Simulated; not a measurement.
YbAl3:

```
CELL_PARAMETERS angstrom
4.29210 0.00000 0.00000
0.00000 4.29210 0.00000
0.00000 0.00000 4.29210
ATOMIC_POSITIONS crystal
Yb 0.00000 0.00000 0.00000
Al 0.50000 0.00000 0.50000
Al 0.50000 0.50000 0.00000
Al 0.00000 0.50000 0.50000
```

The cell comes from a database or a generator and needn't be the stable form of this composition.

Base run:

| Quantity | Value |
| --- | --- |
| Program | unnamed code |
| Functional | revPBE |
| Potentials or basis | built-in PAW |
| Cutoff | 420 eV (not typed: the program's choice for these potentials) |
| k mesh | 6 × 6 × 6 |
| Occupations | fermi-dirac, width 0.05 eV |
| Spin | collinear spin, ferromagnetic start |
| Starting moments | [1.0, 0.0, 0.0, 0.0] μB |

Its results: band gap on the k mesh none (metal or under the smearing width); pressure -1.5 GPa; net moment 0.00 μB per cell.

Problem. The run is repeated on the same cell with these changes: functional from revPBE to BLYP. What comes out?

Solution. Band gap on the k mesh none (metal or under the smearing width); pressure 0.5 GPa; net moment 0.00 μB per cell.

Caveats: spin-orbit coupling is left out, which moves the levels of the heavy elements; without U or exact exchange the f levels are misplaced, which can close gaps and shift moments and volumes; the PAW data sets come from PBE, with cores solved anew for the run's functional, which leaves a small shift of forces and pressure; the starting moments weren't kept.

Wall time of the runs with 4 atoms in the input: revPBE band structure, 3.5 s; BLYP band structure, 3.6 s. They ran on 2 threads of AMD EPYC 9R45 (Zen 5). Launch command: `dft run input.yaml --threads 2 --pin off --max-ram 5632MiB --backend cpu --events-out ev --progress --plain --runs-dir out`. The times give a sense of scale, and aren't a controlled comparison. The hosts were shared with other jobs. The program was a development build.
